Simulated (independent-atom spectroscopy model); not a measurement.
Calculated for a thin film: kinematic factor at the mean atomic weight, Rutherford cross section in the laboratory frame with L'Ecuyer screening, area = atoms × cross section. Energy loss, isotope splitting and nuclear resonances are left out, resolution is ideal, and atoms about as light as the ion give no peak. Conditions: 1.5 MeV ⁴He ions, scattering angle 160°.

Problem. Which composition gives this spectrum?

```tsv
energy (keV)	relative intensity
556	27.6
1084	77.3
1130	100.0
```

In this model the signal per atom, relative to the largest, is 0.0919 for the peak at 556, 0.773 for the peak at 1084, 1.00 for the peak at 1130.

A. TiMn₂O₄
B. TiMn₃O₈
C. TiMnO₄
D. TiMnO₃

Solution. D. Assignments: 556 O, 1084 Ti, 1130 Mn. Intensity over signal per atom gives O 27.6/0.0919 ≈ 300, Ti 77.3/0.773 ≈ 100, Mn 100.0/1.00 ≈ 100, in the ratio 3 : 1 : 1.
